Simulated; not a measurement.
The system is EuN.

```xyz
2
Lattice="0.0000 2.5070 2.5070 2.5070 0.0000 2.5070 2.5070 2.5070 0.0000" Properties=species:S:1:pos:R:3 pbc="T T T"
Eu    0.0000    0.0000    0.0000
N     2.5070    2.5070    2.5070
```

Base run:

| Item | Value |
| --- | --- |
| Program | unnamed code |
| Functional | LDA |
| Potentials or basis | all-electron LAPW, scalar-relativistic |
| Cutoff | 298 eV |
| Density cutoff | 1194 eV |
| Basis error allowed | 0.001 eV/atom |
| k mesh | 7 × 7 × 7 |
| Occupations | fermi-dirac, width 0.05 eV |
| Spin | collinear spin, ferromagnetic start |
| Starting moments | [7.0, 0.0] μB |

Its results: pressure -7.2 GPa; net moment 6.00 μB per cell; site moments Eu +6.28; N -0.35 μB.

The run is repeated on the same cell with these changes: functional from LDA to PBEsol. What comes out?

Pressure -3.4 GPa; net moment 6.00 μB per cell; site moments Eu +6.29; N -0.38 μB.

PBEsol binds less tightly than LDA, so the same cell stands under more pressure.

Caveats: the k mesh is thin for a metal, which can move the energy by tens of meV per atom; an open f shell can end in a state above the lowest; a cell with one magnetic atom can't hold antiferromagnetic order, which such compounds often take.

Not every run made on this cell is shown here.

Wall time of the runs with 2 atoms in the input: LDA band structure, 16 s; PBEsol band structure, 18 s. They ran on 2 threads of Arm Neoverse V2. Launch command: `dft run input.yaml --threads 2 --pin off --max-ram 6144MiB --backend cpu --events-out ev --progress --plain --runs-dir out`. Each time covers all that its run computed. The hosts were shared, so the times are rough. The program was a development build.
